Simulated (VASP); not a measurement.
# SiO2 (Quartz) (P3_121) in VASP: further runs, part 3 of 3

VASP 6.6.1. The steps go on from the part before.

## Step 5: Relaxation of shape and atoms at fixed volume, PBEsol (a relaxed cell with its volume scaled by 0.98)

File INCAR:

```
SYSTEM = SiO2
PREC     = Accurate       ! precision mode
ENCUT    = 600            ! plane-wave cutoff, eV
EDIFF    = 1E-7           ! SCF threshold, eV
ISMEAR   = 0              ! smearing method
SIGMA    = 0.03           ! smearing width, eV
LREAL    = .False.        ! projectors in reciprocal space
LASPH    = .True.         ! aspherical terms in the spheres
NELM     = 80             ! most SCF steps
ALGO     = Fast           ! electronic algorithm
ISIF     = 4              ! what is computed and relaxed
LWAVE    = .False.        ! write WAVECAR
LCHARG   = .False.        ! write CHGCAR
GGA      = PS             ! functional
IBRION   = 2              ! ionic algorithm
NSW      = 40             ! ionic steps
EDIFFG   = -0.01          ! ionic threshold
KPAR     = 4
```

File KPOINTS:

```
Automatic mesh
0
Gamma
  6 6 5
  0 0 0
```

File POSCAR:

```
SiO2                                    
1.0
    4.9160749758      0.0000000000      0.0000000000
   -2.4580374879      4.2574458159      0.0000000000
   -0.0000000000      0.0000000000      5.4078464382
  Si              O             
     3     6
Direct
     0.5301790380990701    1.0000000000000000    0.3333333332999970
     0.0000000000000000    0.5301790380990701    0.6666666667000030
     0.4698209619009299    0.4698209619009299    0.0000000000000000
     0.1450507519331771    0.4127928090358781    0.8814986889813832
     0.5872071909641220    0.7322579428972990    0.2148320222813802
     0.2677420571027010    0.8549492480668229    0.5481653556813861
     0.4127928090358781    0.1450507519331771    0.1185013110186168
     0.7322579428972990    0.5872071909641220    0.7851679777186198
     0.8549492480668229    0.2677420571027010    0.4518346443186139
```

Potentials or basis: VASP PAW PBE potentials, release 64 (Si, O).

The run is started by

```console
> cat potpaw_PBE.64/Si/POTCAR potpaw_PBE.64/O/POTCAR > POTCAR
> mpirun -np 4 vasp_std > vasp.out
```

OUTCAR:

```text
SYSTEM = SiO2
   PREC = Accurate
   ENCUT = 600
   EDIFF = 1E-7
   ISMEAR = 0
   LREAL = .False.
   LASPH = .True.
   NELM = 80
   ISIF = 4
   GGA = PS
   IBRION = 2
   NSW = 40
   EDIFFG = -0.01

 ion  position               nearest neighbor table
   1  0.530  0.000  0.333-   5 1.61   9 1.61   7 1.61   6 1.61   3 3.06   3 3.06   2 3.06   2 3.06

   2  0.000  0.530  0.667-   6 1.61   8 1.61   4 1.61   9 1.61   3 3.06   3 3.06   1 3.06   1 3.06

   3  0.470  0.470  0.000-   7 1.61   4 1.61   5 1.61   8 1.61   1 3.06   1 3.06   2 3.06   2 3.06

   4  0.145  0.413  0.881-   3 1.61   2 1.61
   5  0.587  0.732  0.215-   1 1.61   3 1.61
   6  0.268  0.855  0.548-   2 1.61   1 1.61
   7  0.413  0.145  0.119-   3 1.61   1 1.61
   8  0.732  0.587  0.785-   2 1.61   3 1.61
   9  0.855  0.268  0.452-   1 1.61   2 1.61

  LATTYP: Found a hexagonal cell.
 ALAT       =     4.9160749758
 C/A-ratio  =     1.1000333528

  Lattice vectors:

 A1 = (   4.9160749758,   0.0000000000,   0.0000000000)
 A2 = (  -2.4580374879,   4.2574458159,   0.0000000000)
 A3 = (   0.0000000000,   0.0000000000,   5.4078464382)

Analysis of symmetry for initial positions (statically):
=====================================================================
 Subroutine PRICEL returns:
 Original cell was already a primitive cell.

 Routine SETGRP: Setting up the symmetry group for a
 hexagonal supercell.

 Subroutine GETGRP returns: Found  6 space group operations
 (whereof  2 operations were pure point group operations)
 out of a pool of 24 trial point group operations.

The static configuration has the point symmetry C_2 .
 The point group associated with its full space group is D_3 .

Analysis of symmetry for dynamics (positions and initial velocities):
=====================================================================
 Subroutine PRICEL returns:
 Original cell was already a primitive cell.

 Routine SETGRP: Setting up the symmetry group for a
 hexagonal supercell.

 Subroutine GETGRP returns: Found  6 space group operations
 (whereof  2 operations were pure point group operations)
 out of a pool of 24 trial point group operations.

The dynamic configuration has the point symmetry C_2 .
 The point group associated with its full space group is D_3 .

 Subroutine INISYM returns: Found  6 space group operations
 (whereof  2 operations are pure point group operations),
 and found     1 'primitive' translations

----------------------------------------------------------------------------------------

                                     Primitive cell

  volume of cell :     113.1858

  direct lattice vectors                    reciprocal lattice vectors
     4.916074976  0.000000000  0.000000000     0.203414310  0.117441307  0.000000000
    -2.458037488  4.257445816  0.000000000     0.000000000  0.234882613  0.000000000
     0.000000000  0.000000000  5.407846438     0.000000000  0.000000000  0.184916493

  length of vectors
     4.916074976  4.916074976  5.407846438     0.234882613  0.234882613  0.184916493

[... 49 lines left out ...]
 Following reciprocal coordinates:
            Coordinates               Weight
  0.000000  0.000000  0.000000      1.000000
  0.166667 -0.000000  0.000000      6.000000
  0.333333 -0.000000  0.000000      6.000000
  0.500000 -0.000000  0.000000      3.000000
  0.166667  0.166667  0.000000      6.000000
  0.333333  0.166667  0.000000     12.000000
[... 16 lines left out ...]
  0.500000 -0.000000  0.400000      6.000000
  0.166667  0.166667  0.400000     12.000000
 [... further k-points ...]
   k-points           NKPTS =     27   k-points in BZ     NKDIM =     27   number of bands    NBANDS=     29
   number of dos      NEDOS =    301   number of ions     NIONS =      9
   total plane-waves  NPLWV =  76800
   dimension x,y,z NGX =    40 NGY =   40 NGZ =   48
   dimension x,y,z NGXF=    80 NGYF=   80 NGZF=   96
   ions per type =               3   6
   NGX,Y,Z   is equivalent  to a cutoff of  13.53, 13.53, 14.76 a.u.
   NGXF,Y,Z  is equivalent  to a cutoff of  27.05, 27.05, 29.51 a.u.
 SYSTEM =  SiO2
   PREC   = accura    normal or accurate (medium, high low for compatibility)
   ISTART =      0    job   : 0-new  1-cont  2-samecut
   ICHARG =      2    charge: 1-file 2-atom 10-const
   ISPIN  =      1    spin polarized calculation?
   LNONCOLLINEAR =      F non collinear calculations
   LSORBIT =      F    spin-orbit coupling
   LASPH  =      T    aspherical Exc in radial PAW
   ENCUT  =  600.0 eV  44.10 Ry    6.64 a.u.   9.82  9.82 10.80*2*pi/ulx,y,z
   NELM   =     80;   NELMIN=  2; NELMDL= -5     # of ELM steps
   EDIFF  = 0.1E-06   stopping-criterion for ELM
   LREAL  =      F    real-space projection
   EDIFFG = -.1E-01   stopping-criterion for IOM
   NSW    =     40    number of steps for IOM
   IBRION =      2    ionic relax: 0-MD 1-quasi-New 2-CG
   NFREE  =      1    steps in history (QN), initial steepest desc. (CG)
   ISIF   =      4    stress and relaxation
   ISYM   =      2    0-nonsym 1-usesym 2-fastsym
   POTIM  = 0.5000    time-step for ionic-motion
   TEBEG  =    0.0;   TEEND  =   0.0 temperature during run
   PSTRESS=    0.0 pullay stress
   NELECT =      48.0000    total number of electrons
   NUPDOWN=      -1.0000    fix difference up-down
   EMIN   =  10.00;   EMAX   =-10.00  energy-range for DOS
   EFERMI =   0.00;   METHOD = LEGACY
   ISMEAR =     0;   SIGMA  =   0.03  broadening in eV -4-tet -1-fermi 0-gaus
   EFERMI_NEDOS =   21; number of points for ismear=-14 and -15
   IALGO  =     68    algorithm
   IMIX   =      4    mixing-type and parameters
     AMIX     =   0.40;   BMIX     =  1.00
     AMIX_MAG =   1.60;   BMIX_MAG =  1.00
  volume/ion in A,a.u.               =      12.58        84.87
  Fermi-wavevector in a.u.,A,eV,Ry     =   1.229961  2.324289 20.582940  1.512803
  Thomas-Fermi vector in A             =   2.364828
   LORBIT       =      0    0 simple, 1 ext, 2 COOP (PROOUT), +10 PAW based schemes
   GGA     = PS    functional components
   LHFCALC =     F    Hartree Fock is set to
   AEXX    =    0.0000 exact exchange contribution
   IVDW    =     0    specifies the selected vdW correction
   LEPSILON=     F    determine dielectric tensor
   LRPA    =     F    only Hartree local field effects (RPA)
 conjugate gradient relaxation of ions
 non-spin polarized calculation
 RMM-DIIS sequential band-by-band and
 Gauss-broadening in eV      SIGMA  =   0.03
  energy-cutoff  :      600.00
  volume of cell :      113.19
 maximum number of plane-waves:      3795
 NGX is ok and might be reduce to    40
   NGX = 19   NGY = 19   NGZ = 21

--------------------------------------- Ionic step        1  -------------------------------------------

 number of electron      48.0000006 magnetization

 Free energy of the ion-electron system (eV)
  ---------------------------------------------------
  ext. energy  EPLUGINS =         0.00000000
  ---------------------------------------------------
  free energy    TOTEN  =       -73.99598395 eV

  energy without entropy =      -73.99598395  energy(sigma->0) =      -73.99598395

------------------------ aborting loop because EDIFF is reached ----------------------------------------

  FORCE on cell =-STRESS in cart. coord.  units (eV):
  Direction    XX          YY          ZZ          XY          YZ          ZX
  --------------------------------------------------------------------------------------
  -------------------------------------------------------------------------------------
  Total        2.7893458      2.7893458      2.8399829      0.0000000      0.0000000      0.0000000
  in kB       39.4839838     39.4839838     40.2007665      0.0000000      0.0000000      0.0000000
  external PRESSURE =      39.7229114 kB  Pullay stress =       0.0000000 kB
[... 288 lines left out ...]
--------------------------------------- Ionic step        8  -------------------------------------------

 number of electron      47.9999977 magnetization

 Free energy of the ion-electron system (eV)
  ---------------------------------------------------
  ext. energy  EPLUGINS =         0.00000000
  ---------------------------------------------------
  free energy    TOTEN  =       -74.01952025 eV

  energy without entropy =      -74.01952025  energy(sigma->0) =      -74.01952025

 E-fermi :   1.1586     XC(G=0):  -9.4618

 val. band max:        1.0124725341   @ k =   0.3333   0.3333   0.0000
 cond. band min:       6.7753980965   @ k =   0.0000   0.0000   0.0000
 fundamental gap:      5.7629255624
 Fermi energy:         1.1585977074

 k-point     1 :       0.0000    0.0000    0.0000
  band No.  band energies     occupation
      1     -18.2760      2.00000
      2     -16.7478      2.00000
      3     -16.7478      2.00000
      4     -16.0815      2.00000
      5     -16.0771      2.00000
      6     -16.0771      2.00000
[... 757 lines left out ...]
     28      10.5840      0.00000
     29      10.9710      0.00000

 [... further k-points ...]
[... 5 lines left out ...]
  --------------------------------------------------------------------------------------
  -------------------------------------------------------------------------------------
  Total        0.5229821      0.5229821      0.4244436      0.0000000      0.0000000      0.0000000
  in kB        7.4029611      7.4029611      6.0081194      0.0000000      0.0000000      0.0000000
  external PRESSURE =       6.9380139 kB  Pullay stress =       0.0000000 kB
[... 24 lines left out ...]
  FREE ENERGIE OF THE ION-ELECTRON SYSTEM (eV)
  ---------------------------------------------------
  free  energy   TOTEN  =       -74.0195202473 eV

  energy  without entropy=      -74.0195202473  energy(sigma->0) =      -74.01952025

 reached required accuracy - stopping structural energy minimisation
```

Run time: 90 s. Hardware: 4 MPI ranks of Intel Xeon 6975P-C (Granite Rapids), shared host; peak memory 0.3 GiB.

Results:

```yaml
Free_energy: -74.0195 eV
Energy_gained_by_relaxing: 2.6 meV/atom
Ionic_steps: 8
Pressure_after_relaxing: 0.7 GPa
Largest_force_after_relaxing: 0.007 eV/Å
Band_gap_on_the_k_mesh: 5.76 eV, indirect (least direct gap 6.05 eV)
```

Forces on the atoms (eV/Å):
```
Si  -0.007  0.000  0.000
Si   0.004 -0.006  0.000
Si   0.004  0.006  0.000
O   -0.005  0.001  0.001
O    0.002 -0.005  0.001
O    0.003  0.004  0.001
O    0.003 -0.004 -0.001
O   -0.005 -0.001 -0.001
O    0.002  0.005 -0.001
```

Step by step:
```
step  energy change (eV)  largest force (eV/Å)  pressure (GPa)
   1              0.0000                0.2289            3.97
   2             -0.0116                0.1265            2.90
   3             -0.0161                0.0818            1.70
   4             -0.0189                0.0631            1.46
   5             -0.0227                0.0651            0.74
   6             -0.0184                0.3278            0.63
   7             -0.0230                0.0480            0.71
   8             -0.0235                0.0075            0.69
```

Final structure:
```
Si O
1.0
     4.91033    0.00000    0.00000
    -2.45516    4.25247    0.00000
     0.00000    0.00000    5.42052
Si O
3 6
Cartesian
  0.1648 4.2525 1.8068
  -1.3100 2.2689 3.6137
  1.1452 1.9835 0.0000
  -0.3329 1.7478 4.8019
  1.1080 3.0903 1.1883
  -0.7751 3.6669 2.9951
  1.6800 0.5856 0.6186
  2.1223 2.5047 4.2323
  3.5632 1.1622 2.4254
```

Caveat: the PAW data sets were made with another functional, which shifts forces and pressure a little; an odd mesh through Γ misses points on the zone boundary, where band edges often lie.

## Step 6: The runs side by side

```csv
task,cell,gap on the mesh (eV),pressure (GPa),largest force (eV/Å)
relaxation of cell and atoms,relaxed,5.71,0.0,-
relaxation of shape and atoms at fixed volume,atoms relaxed at fixed volume from: a relaxed cell with its volume scaled by 0.94,5.87,2.2,0.01
relaxation of shape and atoms at fixed volume,atoms relaxed at fixed volume from: a relaxed cell with its volume scaled by 0.96,5.81,1.4,0.01
relaxation of shape and atoms at fixed volume,atoms relaxed at fixed volume from: a relaxed cell with its volume scaled by 0.98,5.76,0.7,0.01
```

Alike in all rows: level PBEsol; potentials or basis VASP PAW PBE potentials, release 64 (Si, O); no spin polarisation; k mesh 6 × 6 × 5; cutoff (eV) 600; smearing gaussian 0.03 eV.

Caveats: the PAW data sets were made with another functional, which shifts forces and pressure a little; an odd mesh through Γ misses points on the zone boundary, where band edges often lie.

Total energies depend on the potentials used, so only differences within one code and one set of settings carry meaning.
